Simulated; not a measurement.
## Li interstitial in BN

Theory: DFT PBE, scalar-relativistic, plane waves, PAW. Run with 420 eV cutoff, 5×5×3 k-mesh, Gaussian smearing of 0.01 eV, collinear spin in charge 0 alone.

Host crystal, relaxed:

```
B N
1.0
     2.51218    0.00000    0.00000
    -1.25609    2.17561    0.00000
     0.00000    0.00000    8.34316
B N
2 2
Direct
  0.33333 0.66667 0.25000
  0.66667 0.33333 0.75000
  0.33333 0.66667 0.75000
  0.66667 0.33333 0.25000
```

Supercell of 16 atoms, rows in host cell vectors: -2 0 0; 0 -2 0; 0 0 1. Atoms relax at the host's cell, keeping the symmetry that the supercell leaves at the site. The cell is small, so energies carry finite-size errors of tenths of an eV. The host's Kohn–Sham gap is 4.40 eV. Atoms are taken from and returned to the elements' standard states. Charged cells are corrected for image charges with the computed static dielectric tensor (mean 4.4) and aligned with the host's potential at far atoms (alignment terms reach 0.15 eV). No band-filling term is added, and the Fermi level counts from the host's valence band top.

Starting moments were lost in some runs.

Defect: Li interstitial set at (0.000, 0.000, 0.000) of the host cell. Before relaxation its nearest neighbours are 6 N at 2.54 Å, 6 B at 2.54 Å.

```tsv
charge	E_f at the valence band top (eV)	over the neutral state (eV)	moment (μB)	largest move (Å)	atoms near the site
+1	-2.52	-4.22	0.00	0.09	6 N at 2.46 Å, 6 B at 2.54 Å
0	1.71	0.00	0.26	0.43	6 N at 2.85 Å, 6 B at 2.87 Å
```

Among the charges computed the stable one is +1 at the valence band top, changing to 0 at 4.22 eV. In charge 0 the cell has partly filled bands: a level of the defect may be part filled, the carrier may sit in the host's bands, or levels may cross between the k points, so transitions that involve it are doubtful. Other sites of the defect weren't tried. Fractional moments come from partly filled bands of the small cell.

Time and hardware: 6 of the runs behind this took 0.82 to 48 s of wall time each (median 3.6 s), on 1 to 8 threads of Arm Neoverse V2 (where recorded). Of these: PBE single point (16 atoms), 1.2 s on 4 threads; PBE relaxation (2 runs, 17 atoms), 13 to 48 s each on 4 threads. Launch command of the longest: `dft run input.yaml --threads 4 --pin off --max-ram 8192MiB --backend cpu --events-out ev --progress --plain --runs-dir out`. Each time covers all that its run computed. Some machines were shared, so the times are rough. The program was a development build.
